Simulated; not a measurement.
**ZnS: a run for elastic constants**

The task is a run for elastic constants on ZnS. The structure is shown as the input types it.

Program: an electronic-structure code. Level of theory: DFT, PBEsol, PAW with the program's default frozen-core files, scalar-relativistic; elastic constants from stresses of strained cells. These are calculated values, not measurements.

2 further runs of the same task are left out: 1 that didn't finish, 1 set aside as unsound or not needed.

### 1 The system as given

Symmetry: P6_3mc, No. 186, hexagonal system. Conventional cell: a = 3.782 Å, b = 3.782 Å, c = 6.209 Å, α = 90.00°, β = 90.00°, γ = 120.00°. Around Zn (site symmetry 3m) lie 4 S at 2.32 Å. S (site symmetry 3m) has 4 Zn at 2.32 Å as nearest neighbours.

Structure file:

```cif
data_structure
_symmetry_space_group_name_H-M 'P 1'
_symmetry_Int_Tables_number 1
_cell_length_a 3.7816
_cell_length_b 3.7816
_cell_length_c 6.2090
_cell_angle_alpha 90.000
_cell_angle_beta 90.000
_cell_angle_gamma 120.000
_cell_volume 76.89
loop_
_atom_site_label
_atom_site_type_symbol
_atom_site_fract_x
_atom_site_fract_y
_atom_site_fract_z
_atom_site_occupancy
Zn1 Zn 0.33333 0.66667 0.00544 1
Zn2 Zn 0.66667 0.33333 0.50544 1
S1 S 0.33333 0.66667 0.37956 1
S2 S 0.66667 0.33333 0.87956 1
```

### 2 Running it

Contents of input.yaml:

```yaml
crystal:
  lattice:
    - [3.78157823722, 0.0, 0.0]
    - [-1.89078911861, 3.27494281983, 0.0]
    - [0.0, 0.0, 6.20896098629]
  atoms:
    - { symbol: Zn, position: [0.333333333333, 0.666666666667, 0.005442355686] }
    - { symbol: Zn, position: [0.666666666667, 0.333333333333, 0.505442355686] }
    - { symbol: S, position: [0.333333333333, 0.666666666667, 0.379557644314] }
    - { symbol: S, position: [0.666666666667, 0.333333333333, 0.879557644314] }
kpoints:
  mp_grid: { grid: [8, 8, 4], kspacing: 0.3 }
scf:
  occupations: { method: fixed }
  max_iter: 50
hamiltonian:
  xc: pbesol
  pseudopotentials: { kind: paw }
elastic:
  mode: clamped_ion
  stencil: two_point
  amplitude: 0.008
```

Started as:

```bash
$ dft run input.yaml --threads 2 --pin off --max-ram 5120MiB --backend cpu --events-out ev --progress --plain --runs-dir out
```

Output:

```text
Error: invalid value for `kpoints.mp_grid.kspacing`: mutually exclusive with `grid` — set one or the other
```

It took 0.1 s on 2 threads of Arm Neoverse V1, shared host; peak memory 0.082 GiB.

### 3 Diagnosis

The program refused the input before any cycle. It says: «invalid value for `kpoints.mp_grid.kspacing`: mutually exclusive with `grid` — set one or the other»

In the input, kpoints.mp_grid.kspacing is 0.3. The mesh can't be built from what was typed.

Remedy: delete kpoints.mp_grid.kspacing.

### 4 Again, with the input mended

Other changes include scf.max_iter.

Edit input.yaml of step 2 so:

```diff
@@ -11,6 +11,5 @@
 kpoints:
-  mp_grid: { grid: [8, 8, 4], kspacing: 0.3 }
+  mp_grid: { grid: [8, 8, 4] }
 scf:
   occupations: { method: fixed }
-  max_iter: 50
 hamiltonian:
```

Started as:

```bash
$ dft run input.yaml --threads 2 --pin off --max-ram 5120MiB --backend cpu --events-out ev --progress --plain --runs-dir out
```

The main lines of its log:

```text
[...]
Basis set: ecut = 420 eV, 1521 PW (Γ)
[...]
k-points: 30 of 256 (time reversal used)
[...]
SCF iter   1: F=—  HF=-8334.878277 eV  |F-HF|=—  |Δ(HF+E_count)|=         —  Δρ=5.42e-3  dr2=2.55e-2  ethr=1.77e-3  ⟨swp⟩=5.0  Hψ=2816  notcnv=0  defer=58
preconditioner: auto → Resta (q_TF=auto, 2.404 Å⁻¹)  ε∞=6.7  [insulator: Δε(μ)=2.104 eV  Ē_g=10.643 eV  n_scr=22 (ndim 8)  ℏωp=25.4 eV  f_vac=0.035  ε∞_Penn≈6.7]
SCF iter   2: F=—  HF=-8334.871789 eV  |F-HF|=—  |Δ(HF+E_count)|=   6.49e-3  Δρ=2.03e-3  dr2=5.39e-3  ethr=7.08e-5  ⟨swp⟩=2.6  Hψ=1430  notcnv=0  defer=60
[...]
Basis set: ecut = 420 eV, 1517 PW (Γ)
[...]
k-points: 63 of 256 (time reversal used)
[...]
Basis set: ecut = 420 eV, 1509 PW (Γ)
[...]
k-points: 78 of 256 (time reversal used)
[...]
SCF iter   8: F=—  HF=-8334.869785 eV  |F-HF|=—  |Δ(HF+E_count)|=  1.82e-12  Δρ=2.37e-8  dr2=5.40e-13  ethr=4.73e-15 (applied; sched 1.00e-12)  ⟨swp⟩=2.0  Hψ=2959  notcnv=0  defer=101
SCF iter   9: F=-8334.869785 eV  HF=-8334.869785 eV  |F-HF|=0.00e0  |Δ(HF+E_count)|=    0.00e0  Δρ=3.60e-9  dr2=8.91e-15  ethr=1.00e-12  ⟨swp⟩=2.2  Hψ=6603  notcnv=0
[...]
SCF converged after 12 iterations
Free energy (F): -8334.870376 eV
[...]
E sigma→0 (E₀):  -8334.870376 eV
Fermi energy:    6.048756 eV
[...]
  P = ⅓ Tr σ = 0.0054 GPa (0.054 kbar)
[...]
```

Wall time 35 s (2 threads of Arm Neoverse V1, shared host); peak memory 0.4 GiB.

### 5 Outcome

```
                           quantity               value
                          first try             refused
                              cause  ill-defined k-mesh
                         second try           converged
energy (zero set by the potentials)       -8334.8704 eV
```

In words: The mended input goes through.
